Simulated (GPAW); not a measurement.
# InGaAs2 (P-4m2) in GPAW: further runs

Aim: see how the results for InGaAs2 move with the level of theory and the settings. Levels: PBEsol, LDA. Tasks: band structure, equation of state.

Program: GPAW 26.7.0. These are calculated values, not measurements. Logs are shortened: lines on timing, memory, paths and dates and some standing lists are left out, and cuts for length are marked. The log counts tension as positive stress, the text compression.

## (1) The crystal as given

The structure is tetragonal, space group P-4m2 (No. 115). The conventional cell has a = 4.225 Å, b = 4.225 Å, c = 5.962 Å, α = 90.00°, β = 90.00°, γ = 90.00°. In (site symmetry -4m2) has 4 As at 2.65 Å as nearest neighbours. Around As (site symmetry 2mm) lie 2 Ga at 2.52 Å and 2 In at 2.65 Å. Ga (site symmetry -4m2) has 4 As at 2.52 Å as nearest neighbours.

The cell comes from a database or a generator and needn't be the stable form of this composition.

## (2) Band structure, PBEsol

run.py

```python
from ase import Atoms
from ase.dft.bandgap import bandgap
from ase.io import write
from ase.units import GPa
from gpaw import GPAW, PW, setup_paths

setup_paths.insert(0, '.')

atoms = Atoms(['In', 'As', 'As', 'Ga'],
              cell=[[4.2250012014, 0.0, 0.0],
                    [0.0, 4.2250012014, 0.0],
                    [0.0, 0.0, 5.962148]],
              scaled_positions=[[0.0, 0.0, 0.5],
                                [0.0, 0.5, 0.231525],
                                [0.5, 0.0, 0.768475],
                                [0.5, 0.5, 0.0]],
              pbc=True)

calc = GPAW(mode=PW(600),
            xc='PBEsol',
            kpts={'size': (6, 6, 5), 'gamma': True},
            occupations={'name': 'fermi-dirac', 'width': 0.05},
            nbands=25,
            convergence={'density': 1e-05, 'energy': 1e-05},
            maxiter=150,
            txt='gpaw.txt')
atoms.calc = calc
energy = atoms.get_potential_energy()
forces = atoms.get_forces()
stress = atoms.get_stress()
calc.write('gs.gpw')
write('result.traj', atoms)
print(f'Energy: {energy:.6f} eV')
print('Forces (eV/A):')
print(forces.round(4))
print('Stress (GPa):', (stress / GPa).round(3))
print('Fermi level:', round(calc.get_fermi_level(), 4), 'eV')
print(f'Gap: {bandgap(calc)[0]:.4f} eV, direct: {bandgap(calc, direct=True)[0]:.4f} eV')

path = atoms.cell.bandpath('GXMGZRAZ,XR,MA', npoints=100, eps=1e-4)
bs_calc = calc.fixed_density(kpts=path, symmetry='off', nbands=44,
                             convergence={'bands': 'CBM+6.0', 'eigenstates': 1e-6}, txt='bands.txt')
bs = bs_calc.band_structure()
bs.write('bs.json')
print(f'Gap on the path: {bandgap(bs_calc)[0]:.4f} eV')
```

Potentials or basis: PAW data sets generated in the run's folder for this functional, pw.

Command:

```sh
$ gpaw-setup -f PBEsol As Ga In
$ OMP_NUM_THREADS=1 python run.py
```

gpaw.txt:

```text
__  _  _
 | _ |_)|_||  |
 |__||  | ||/\| - 26.7.0

Input parameters:
  mode=PW(ecut=600.0),
  convergence={'density': 1e-05, 'energy': 1e-05},
  kpts=MonkhorstPack(size=(6, 6, 5), gamma=True),
  maxiter=150,
  nbands=25,
  occupations=Occupations(name='fermi-dirac', width=0.05),
  xc=XC(name='PBEsol')

Diagonalizing LCAO Hamiltonian
Converting LCAO to pw mode
    .---------.
   /|         |
  / |         |
 *  |         |
 |  |         |
 |  | As      |
 In |         |
 | As---------.
 | /   Ga    /
 |/         /
 *---------*

Atoms  # Å, Bohr magnetons
|   | symbol |        x |        y |        z |    initial magnetic moments |
|---|--------|----------|----------|----------|-----------------------------|
| 0 |     In | 0.000000 | 0.000000 | 2.981074 | ( 0.0000,  0.0000,  0.0000) |
| 1 |     As | 0.000000 | 2.112501 | 1.380386 | ( 0.0000,  0.0000,  0.0000) |
| 2 |     As | 2.112501 | 0.000000 | 4.581762 | ( 0.0000,  0.0000,  0.0000) |
| 3 |     Ga | 2.112501 | 2.112501 | 0.000000 | ( 0.0000,  0.0000,  0.0000) |

Unit cell  # Å
| periodic |        x |        y |        z |  lengths |    angles |
|----------|----------|----------|----------|----------|-----------|
|      yes | 4.225001 | 0.000000 | 0.000000 | 4.225001 | 90.000000 |
|      yes | 0.000000 | 4.225001 | 0.000000 | 4.225001 | 90.000000 |
|      yes | 0.000000 | 0.000000 | 5.962148 | 5.962148 | 90.000000 |

Number of symmetries: 8
Symmetry operations  # r_c * U_cc + t_c -> r_c
|   | kind |            matrix            |
|---|------|------------------------------|
| 0 |  E   |  1, 0, 0,  0, 1, 0,  0, 0, 1 |
| 1 |  σ   |  1, 0, 0,  0,-1, 0,  0, 0, 1 |
| 2 |  C2  |  0, 1, 0,  1, 0, 0,  0, 0,-1 |
| 3 |  S4  |  0, 1, 0, -1, 0, 0,  0, 0,-1 |
| 4 |  S4  |  0,-1, 0,  1, 0, 0,  0, 0,-1 |
| 5 |  C2  |  0,-1, 0, -1, 0, 0,  0, 0,-1 |
| 6 |  σ   | -1, 0, 0,  0, 1, 0,  0, 0, 1 |
| 7 |  C2  | -1, 0, 0,  0,-1, 0,  0, 0, 1 |

BZ-sampling:
  Number of BZ points: 180
  Number of IBZ points: 30

  Monkhorst-Pack size: [6, 6, 5]
  Monkhorst-Pack shift: [0.08333333333333333, 0.08333333333333333, 0.0]

K-points  # in reciprocal-cell coordinates
|     |                                coordinates |     weight |
|-----|--------------------------------------------|------------|
|   0 | (  0.00000000,   0.00000000,   0.00000000) | 0.00555556 |
|   1 | (  0.00000000,   0.00000000,   0.20000000) | 0.01111111 |
|   2 | (  0.00000000,   0.00000000,   0.40000000) | 0.01111111 |
|   3 | (  0.16666667,   0.00000000,   0.00000000) | 0.02222222 |
|   4 | (  0.16666667,   0.00000000,   0.20000000) | 0.04444444 |
|   5 | (  0.16666667,   0.00000000,   0.40000000) | 0.04444444 |
|   6 | (  0.16666667,   0.16666667,   0.00000000) | 0.02222222 |
|   7 | (  0.16666667,   0.16666667,   0.20000000) | 0.04444444 |
|   8 | (  0.16666667,   0.16666667,   0.40000000) | 0.04444444 |
|   9 | (  0.33333333,   0.00000000,   0.00000000) | 0.02222222 |
| ... |                                            |            |
|  29 | (  0.50000000,   0.50000000,   0.40000000) | 0.01111111 |

Plane wave coefficients: 3579
Cutoff: 600.0 eV

Spin-components: 1 (collinear spins)
Bands:           25
Projectors:      21
Spin-degeneracy: 2
Datatype:        complex128

Parallelization:
  kpt:    1
  domain: 1
  band:   1

Density:
  Valence electrons: 26.0
  Components: 1
  Grid points: [24 24 35]
  Charge: 0.0  # |e|

Potential:
  Grid points: [24 24 35]

species:
  In:
    name:    Indium
    Z:       49.0
    valence: 13
    core:    36
    charge:  0.0  # [|e|]
    compensation charges:
      type: gauss
      rc: 0.36  # [Å]
      lmax: 2
    cutoffs:
      filter: 2.09  # [Å]
      core: 2.48  # [Å]
    projectors
    | kind |    occ | energy [eV] | rcut [Å] |
    |------|--------|-------------|----------|
    |   5s |  2.000 |      -8.248 |    1.185 |
    |   5p |  1.000 |      -2.521 |    1.244 |
    |   4d | 10.000 |     -18.596 |    1.148 |
    |    s |        |      18.964 |    1.185 |
    |    p |        |      24.691 |    1.244 |
    |    d |        |       8.615 |    1.148 |

    Using partial waves for In as LCAO basis

  As:
    name:    Arsenic
    Z:       33.0
    valence: 5
    core:    28
    charge:  0.0  # [|e|]
    compensation charges:
      type: gauss
      rc: 0.33  # [Å]
      lmax: 2
    cutoffs:
      filter: 1.87  # [Å]
      core: 2.96  # [Å]
    projectors
    | kind |    occ | energy [eV] | rcut [Å] |
    |------|--------|-------------|----------|
    |   4s |  2.000 |     -14.495 |    1.058 |
    |   4p |  3.000 |      -5.197 |    1.058 |
    |    s |        |      12.716 |    1.058 |
    |    p |        |      22.014 |    1.058 |
    |    d |        |       0.000 |    1.058 |

    Using partial waves for As as LCAO basis

  Ga:
    name:    Gallium
    Z:       31.0
    valence: 3
    core:    28
    charge:  0.0  # [|e|]
    compensation charges:
      type: gauss
      rc: 0.37  # [Å]
      lmax: 2
    cutoffs:
      filter: 2.06  # [Å]
      core: 4.17  # [Å]
    projectors
    | kind |    occ | energy [eV] | rcut [Å] |
    |------|--------|-------------|----------|
    |   4s |  2.000 |      -8.959 |    1.164 |
    |   4p |  1.000 |      -2.572 |    1.164 |
    |    s |        |      18.252 |    1.164 |
    |    p |        |      24.640 |    1.164 |
    |    d |        |       0.000 |    1.164 |

    Using partial waves for Ga as LCAO basis

Reference energy: -335665.930775  # eV

eigensolver:
  PPCG
  Converge bands: occupied
  niter=2

density mixing:
  MSR1-Mixer
  Pratt-step length: 0.05
  Maximum mixing coefficient: 0.75
  Old densities: 10
  SVD Regularization: 0.005
  Good broyden scale: 1.0
  Trust region scale: 1.0
  Backstep threshold: 4.0
  History deletion threshold: 6.0
  Fourier metric: weight=20.0, sigma=0.015

occupation numbers:
  Fermi-Dirac:
    width: 0.0500  # eV

poisson solver:
  ecut: 4800.0  # eV

xc functional:
  name: PBEsol with 2 nearest neighbor stencil

convergence criteria:
- Maximum integral of absolute [dens]ity change: 1e-05 electrons / valence electron
- Maximum [total energy] change in last 3 cyles: 1e-05 eV / valence electron
- Maximum integral of absolute [eigenst]ate change: 4e-08 eV^2 / valence electron
maximum number of iterations: 150

SCF iterations
|iter     | |      energy | eigst |  dens |
|---------|-|-------------|-------|-------|
|iter:   1| |  -17.980147 | -0.43 |       |
|iter:   2| |  -17.919229 | -2.42 | -1.09 |
|iter:   3| |  -17.669340 | -2.04 | -1.13 |
|iter:   4| |  -17.666211 | -3.54 | -1.73 |
|iter:   5| |  -17.665971 | -4.36 | -2.32 |
|iter:   6| |  -17.665844 | -5.20 | -2.79 |
|iter:   7| |  -17.665858c| -6.23 | -3.22 |
|iter:   8| |  -17.665859c| -7.54c| -4.00 |
|iter:   9| |  -17.665859c| -7.99c| -4.77 |
|iter:  10| |  -17.665859c| -8.33c| -5.45c|

Converged in 10 steps
Energy contributions relative to reference atoms: (reference = -335665.930775)

Energy contributions:
  Kinetic:          35.148442
  Coulomb:         -32.879955
  Zero:              0.144836
  External:          0.000000
  Xc:              -20.078489
  Entropy:          -0.001385
  Spinorbit:         0.000000
  ----------------------------
  Free energy:     -17.666551
  Extrapolated:    -17.665859

dipole moment: (-28.254624, -28.254624, -15.258360)  # |e|*Ang

Fermi level: 4.229
Eigenvalues  # (at kpt = [0.000, 0.000, 0.000])
| band index |      eig [eV] | occ [0-2] |
|------------|---------------|-----------|
|          0 |       -10.050 |     2.000 |
|        ... |               |           |
|          6 |        -5.755 |     2.000 |
|          7 |        -1.889 |     2.000 |
|          8 |         1.793 |     2.000 |
|          9 |         1.793 |     2.000 |
|         10 |         3.792 |     2.000 |
|         11 |         4.078 |     1.908 |
[... 8 lines left out ...]
|         20 |        13.290 |     0.000 |
|         21 |        13.290 |     0.000 |
|        ... |               |           |
|         24 |        14.398 |     0.000 |

No gap
No difference between direct/indirect transitions

Forces  # eV/Ang
|       x |       y |        z |
|---------|---------|----------|
| 0.00000 | 0.00000 |  0.00000 |  # In   0
| 0.00000 | 0.00000 |  0.04533 |  # As   1
| 0.00000 | 0.00000 | -0.04533 |  # As   2
| 0.00000 | 0.00000 |  0.00000 |  # Ga   3

Stress tensor  # eV/Ang^3
|         x |        y |         z |
|-----------|----------|-----------|
|  0.015698 | 0.000000 | -0.000000 |
|  0.000000 | 0.015698 |  0.000000 |
| -0.000000 | 0.000000 |  0.014518 |

# Writing to gs.gpw (mode='')
```

bands.txt:

```text
Diagonalizing LCAO Hamiltonian
Converting LCAO to pw mode
convergence criteria:
- Maximum integral of absolute [eigenst]ate change: 1e-06 eV^2 / valence electron
maximum number of iterations: 150

SCF iterations
|iter     | |      energy | eigst |  dens |
|---------|-|-------------|-------|-------|
|iter:   1| |             | +1.04 |       |
|iter:   2| |             | -0.82 |       |
|iter:   3| |             | -2.73 |       |
|iter:   4| |             | -4.61 |       |
|iter:   5| |             | -6.06c|       |
SCF steps: 5
  __  _  _
 | _ |_)|_||  |
 |__||  | ||/\| - 26.7.0

Input parameters:
  mode=PW(ecut=600.0),
  convergence={'bands': 'CBM+6.0', 'eigenstates': 1e-06},
  gpts=array([24, 24, 35]),
  kpts=KPoints(kpts=array([[0.        , 0.        , 0.        ],
         [0.        , 0.05      , 0.        ],
         [0.        , 0.1       , 0.        ],
         [0.        , 0.15      , 0.        ],
         [0.        , 0.2       , 0.        ],
         [0.        , 0.25      , 0.        ],
         [0.        , 0.3       , 0.        ],
[... 77 lines left out ...]
         [0.        , 0.5       , 0.125     ],
         [0.        , 0.5       , 0.1875    ],
         [0.        , 0.5       , 0.25      ],
[... 10 lines left out ...]
         [0.5       , 0.5       , 0.375     ],
         [0.5       , 0.5       , 0.4375    ],
         [0.5       , 0.5       , 0.5       ]])),
  maxiter=150,
  nbands=44,
  occupations=Occupations(name='fermi-dirac', width=0.05),
  symmetry=Symmetry(point_group=False, time_reversal=False),
  xc=XC(name='PBEsol')
```

Wall time 2.5 min (1 thread of Arm Neoverse V2, shared host); peak memory 0.61 GiB.

Results:

```yaml
Free_energy: -17.6666 eV
Pressure: -2.5 GPa
Largest_force: 0.045 eV/Å
Band_gap_along_the_path: none (metal or under the smearing width)
```

Forces in eV/Å, atoms in the order of the input:
```
In   0.000  0.000  0.000
As   0.000  0.000  0.045
As   0.000  0.000 -0.045
Ga   0.000  0.000  0.000
```

Levels at the corners of the path, in eV from the Fermi level:
```csv
point,band 11,band 12,band 13,band 14,band 15,band 16
Γ,-0.44,-0.15,-0.03,-0.03,1.50,1.73
X,-2.81,-1.41,-0.86,1.90,2.87,4.75
M,-2.36,-2.36,-2.20,1.45,1.45,1.61
Γ,-0.44,-0.15,-0.03,-0.03,1.50,1.73
Z,-1.81,-1.21,-1.21,1.77,1.95,2.68
R,-1.04,-1.00,-0.77,0.44,0.93,4.25
A,-3.01,-2.93,-2.93,4.04,4.14,4.36
Z,-1.81,-1.21,-1.21,1.77,1.95,2.68
X,-2.81,-1.41,-0.86,1.90,2.87,4.75
R,-1.04,-1.00,-0.77,0.44,0.93,4.25
M,-2.36,-2.36,-2.20,1.45,1.45,1.61
A,-3.01,-2.93,-2.93,4.04,4.14,4.36
```

Caveat: spin-orbit coupling is left out, which moves the levels of the heavy elements.

[end of part 1 of 2]
